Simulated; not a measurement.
Starting structure of a cell relaxation (symmetry kept):

```
CELL_PARAMETERS angstrom
4.09400 0.00000 0.00000
-2.04700 3.54551 0.00000
0.00000 0.00000 5.66300
ATOMIC_POSITIONS crystal
Bi 0.33333 0.66667 0.25000
Bi 0.66667 0.33333 0.75000
Rh 0.00000 0.00000 0.00000
Rh 0.00000 0.00000 0.50000
```

The calculation used an electronic-structure code, DFT PBE, scalar-relativistic, plane waves, PAW.

Settings: cutoff 420 eV, Γ-centred mesh 12×12×8 on the computed 4-atom cell, Gaussian smearing of 0.10 eV; no spin polarisation.

Task: What does it relax to?

Result: The volume goes up by 1.05 Å³/atom to 21.60 Å³/atom, and the energy falls by 19.8 meV/atom. Final structure:
```xyz
4
Lattice="4.1748 0.0000 0.0000 -2.0874 3.6155 0.0000 0.0000 0.0000 5.7233" Properties=species:S:1:pos:R:3 pbc="T T T"
Bi    0.0000    2.4103    1.4308
Bi    2.0874    1.2052    4.2925
Rh    0.0000    0.0000    0.0000
Rh    0.0000    0.0000    2.8617
```

Spin–orbit coupling is left out, which can shift energies with elements as heavy as these.

Run time: the PBE cell relaxation behind this (4 atoms in its input) took 98 s of wall time on one thread (processor not recorded). The program was a development build.
